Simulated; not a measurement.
# BaIn₂: an elastic constant from a strain scan

Theory: DFT PBE, scalar-relativistic, plane waves, PAW. Settings: plane waves to 420 eV, k-mesh 10×10×10 (Γ-centred), Gaussian smearing 0.15 eV. No spin polarisation. Energies are free energies at this smearing, counted from the undisturbed cell; pressure is positive in compression.

The undisturbed cell (relaxed at this level; it needn't be the usual structure):

```
CELL_PARAMETERS angstrom
-2.66444 4.31471 4.35134
2.66444 -4.31471 4.35134
2.66444 4.31471 -4.35134
ATOMIC_POSITIONS crystal
Ba 0.70375 0.45375 0.25000
Ba 0.29625 0.54625 0.75000
In 0.72814 0.16116 0.56699
In 0.27186 0.83884 0.43301
In 0.09417 0.16116 0.93301
In 0.90583 0.83884 0.06699
```

The cell is strained by ε times the Voigt pattern (1, -1, 0, 0, 0, 0) (xx, yy, zz, yz, xz, xy; engineering shear) with fractional coordinates fixed. The cell holds 6 atoms in V0 = 200.10 Å³. The stress column is τ = (1/V0) dE/dε, got from the stress tensor σ (compression positive) at each point as −det(1 + εP) σ : P(1 + εP)⁻¹, with P the pattern as a tensor.

```
      ε  ΔE (meV/atom)  τ (GPa)
-0.0400              ?        ?
-0.0200          4.159   -1.921
 0.0000          0.000   -0.069
 0.0100          0.840    0.878
 0.0300          8.527    2.830
```

Q: Which combination of elastic constants does this scan measure, and how large is it?

A: For small ε, τ = τ0 + Kε with K = pᵀCp, which for this pattern is C11 + C22 − 2 C12 in the Cartesian frame shown. The parabola through τ at ε = -0.0200, 0 and 0.0100 has slope K = 94 GPa at zero. The energies per cell, E = NΔE, of the same two points give K = 2[E(ε₊)/ε₊ − E(ε₋)/ε₋]/[(ε₊ − ε₋)V0] = 93 GPa, in agreement. These are clamped-ion values.

Q: Predict the withheld row at ε = -0.0400 from the harmonic law, and compare.

A: ΔE = V0(τ0 ε + Kε²/2)/N = 16.224 meV/atom and τ = -3.83 GPa. The calculation gives 15.927 meV/atom and -3.73 GPa, a miss of 1.8 % of the harmonic energy, so the harmonic law still holds here.

Forces appear on the atoms along this scan, and letting them relax would lower the energy and soften the response. In a metal these slopes depend on the k mesh and the smearing.

Cost: 5 runs of about 8.3 core-minutes in all, on Arm Neoverse V1 (shared hosts).